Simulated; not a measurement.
Theory: DFT PBE, scalar-relativistic, plane waves, PAW.

Settings: cutoff 420 eV, Γ-centred mesh 9×9×4 on the computed 4-atom cell, Gaussian smearing of 0.02 eV; no spin polarisation.

```
CELL_PARAMETERS angstrom
3.91779 0.00000 0.00000
-1.95890 3.39291 0.00000
0.00000 0.00000 7.07359
ATOMIC_POSITIONS crystal
Zn 0.00000 0.00000 0.00060
Cd 0.33333 0.66667 0.51479
S 0.33333 0.66667 0.87719
S 0.00000 0.00000 0.35942
```

Question: Is this geometry at equilibrium? Which atom feels the largest force?

Answer: It isn't. Atom 4 (S) feels (0.00, 0.00, -0.65) eV/Å, 0.645 eV/Å in size.

Question: Give all forces and the stress.

Answer:
| atom | Fx | Fy | Fz |
| --- | --- | --- | --- |
| Zn1 | 0.000 | 0.000 | 0.202 |
| Cd2 | 0.000 | 0.000 | -0.132 |
| S3 | 0.000 | 0.000 | 0.575 |
| S4 | 0.000 | 0.000 | -0.645 |
Stress (GPa, compression positive):
```
 1.05  0.00  0.00
 0.00  1.05  0.00
 0.00  0.00 -5.51
```

Time and hardware: the PBE single point behind this (4 atoms in its input) took 12 s (wall time) on one thread (processor not recorded). The program was a development build.
